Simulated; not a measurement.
CuO (Tenorite):

```
Cu O
1.0
     2.34465   -1.71340    0.00000
     2.34465    1.71340    0.00000
    -0.86055    0.00000    5.05944
Cu O
2 2
Direct
  0.49680 0.00320 0.50000
  0.00320 0.49680 0.00000
  0.40560 0.57140 0.75370
  0.57140 0.40560 0.25370
```

* Program: an electronic-structure code
* Task: relaxation of cell and atoms
* Functional: PBEsol
* Potentials or basis: built-in PAW
* Cutoff: 420 eV (not typed: the program's choice for these potentials)
* k mesh: 10 × 10 × 5
* Occupations: fermi-dirac, width 0.05 eV
* Spin: no spin polarisation

At the start: volume 10.16 Å³/atom.

Question: Where does the relaxation end?

Answer: It ends after 20 steps and the volume is 10.67 Å³/atom (+4.9 %); space group P4_2/mmc (No. 131, to 0.05 Å).

The path:
```csv
step,energy change (eV),largest force (eV/Å),volume (Å³)
1,0.0000,0.7569,40.65
2,-0.0414,0.6039,40.72
3,-0.1162,0.1298,41.29
4,-0.1311,0.0150,41.23
5,-0.1342,0.0043,41.61
6,-0.1346,0.0028,41.82
7,-0.1346,0.0002,41.81
8,-0.1639,0.0018,41.81
9,-0.1765,0.0337,42.14
10,-0.1791,0.0431,42.44
11,-0.1798,0.0011,42.48
12,-0.1903,0.0017,42.48
13,-0.1929,0.0008,42.60
14,-0.1931,0.0029,42.63
15,-0.1951,0.0029,42.63
16,-0.1955,0.0092,42.65
17,-0.1955,0.0003,42.66
18,-0.1958,0.0004,42.66
19,-0.1959,0.0001,42.66
20,-0.1958,0.0001,42.66
```

Final structure:
```
Cu O
1.0
     2.04571   -2.04236    0.16163
     2.04571    2.04236    0.16163
    -0.40206    0.00000    5.07377
Cu O
2 2
Direct
  0.49425 0.99425 0.50185
  0.99425 0.49425 0.00185
  0.49419 0.49431 0.75185
  0.49431 0.49419 0.25185
```

Caveat: the plane-wave basis is chosen anew once the cell has moved, so the energies of steps on either side of that aren't comparable; the pressure holds a Pulay correction of +0.7 GPa for the finite cutoff; the run has no spin polarisation; the PAW data sets come from PBE, with cores solved anew for the run's functional, which leaves a small shift of forces and pressure.

The PBEsol cell relaxation behind this (4 atoms in its input) needed 3 min of wall time on 2 threads of Arm Neoverse V2, with a peak memory of 0.42 GiB. Launch command: `dft run input.yaml --threads 2 --pin off --max-ram 5632MiB --backend cpu --events-out ev --progress --plain --runs-dir out`. The host was shared, and the program was a development build.
